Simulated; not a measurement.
**Electric field gradients in Li2SnH10O8**

The cell is a refined structure from the COD, its atoms then relaxed with PBE in this cell.

```cif
data_Li2SnH10O8
_symmetry_space_group_name_H-M 'P2_1/c'
_symmetry_Int_Tables_number 14
_cell_length_a 6.1028
_cell_length_b 10.4708
_cell_length_c 6.0003
_cell_angle_alpha 90.000
_cell_angle_beta 118.249
_cell_angle_gamma 90.000
loop_
_atom_site_label
_atom_site_type_symbol
_atom_site_symmetry_multiplicity
_atom_site_Wyckoff_symbol
_atom_site_fract_x
_atom_site_fract_y
_atom_site_fract_z
Li Li 4 e 0.8261 0.5649 0.1563
Sn Sn 2 b 0.5000 0.5000 0.5000
H7 H 4 e 0.4307 0.6233 0.1096
H11 H 4 e 0.3469 0.2914 0.2124
H15 H 4 e 0.1975 0.6960 0.3698
H19 H 4 e 0.8565 0.3746 0.3490
H23 H 4 e 0.0222 0.3681 0.1953
O27 O 4 e 0.5874 0.6168 0.2708
O31 O 4 e 0.2838 0.3803 0.1905
O35 O 4 e 0.1731 0.6056 0.3997
O39 O 4 e 0.8479 0.3697 0.1764
```

One atom of each set is listed.

Computed with an electronic-structure code: DFT, PBE, plane waves and PAW, scalar-relativistic, 420 eV cutoff, Γ-centred 4×2×4 k-points, Fermi–Dirac smearing 0.02 eV.

Conventions: |V_zz| ≥ |V_yy| ≥ |V_xx|, η = (V_xx − V_yy)/V_zz, C_Q = eQV_zz/h.

Li-7: I = 3/2, Q = -40.10 mb; ²H: I = 1, Q = 2.858 mb; ¹⁷O: I = 5/2, Q = -25.58 mb. Nuclear quadrupole moments: year-2017 set (Pyykkö).

| site | atoms | first shell | V_zz (10²¹ V/m²) | η | C_Q (MHz) |
| --- | --- | --- | --- | --- | --- |
| Li | 4 | 4 O at 1.95–2.05 Å; also 3 O at 3.20–3.32 Å | 0.14 | 0.12 | -0.134 |
| Sn | 2 | 6 O at 2.09–2.11 Å | -3.82 | 0.94 | – |
| H7 | 4 | 1 O at 0.99 Å; also 1 O at 1.75 Å | 3.30 | 0.08 | 0.228 |
| H11 | 4 | 1 O at 0.99 Å; also 1 O at 1.86 Å | 3.29 | 0.05 | 0.227 |
| H15 | 4 | 1 O at 0.99 Å; also 1 O at 1.84 Å | 3.40 | 0.05 | 0.235 |
| H19 | 4 | 1 O at 1.01 Å; also 1 O at 1.61 Å | 2.43 | 0.08 | 0.168 |
| H23 | 4 | 1 O at 1.02 Å; also 1 O at 1.61 Å | 2.37 | 0.08 | 0.164 |
| O27 | 4 | 1 H at 0.99 Å, 1 Li at 1.96 Å, 1 Sn at 2.09 Å; also 1 H at 1.86 Å, 1 Li at 3.23 Å | -9.56 | 0.90 | 5.91 |
| O31 | 4 | 1 H at 0.99 Å, 1 Li at 1.95 Å, 1 Sn at 2.11 Å; also 1 H at 1.61 Å | 9.96 | 0.75 | -6.16 |
| O35 | 4 | 1 H at 0.99 Å, 1 Li at 1.97 Å, 1 Sn at 2.10 Å; also 1 H at 1.61 Å, 1 Li at 3.20 Å | 9.67 | 0.83 | -5.98 |
| O39 | 4 | 2 H at 1.01–1.02 Å, 1 Li at 2.05 Å; also 2 H at 1.75–1.84 Å | -9.92 | 0.97 | 6.14 |

At H7, H11, H15, H19 and H23 V_zz points along its bond to O (within 2°) in each case.

Sn has no stable isotope with a ground-state quadrupole moment in the table, so no C_Q is given.

Without spin–orbit coupling (the program notes it for Sn) the gradients can shift by some per cent, and by up to a factor of two, as the program warns. With these PAW files V_zz is typically within 2 to 3 % of all-electron values, but misses above 10 % occur on Li. The lattice is static: at room temperature water may turn and average the couplings of its hydrogen. Where η is near 1 the sign of V_zz means little.

The relaxation (8 steps) took 65 s of wall time (3.9 min of CPU time) and 1.6 GiB at its peak, on 4 threads of Intel Xeon 6975P-C (Granite Rapids) (x86_64; 48 cores open to the job, memory cap 8.0 GiB, no GPU), a shared host with a load of 0.5 a core.
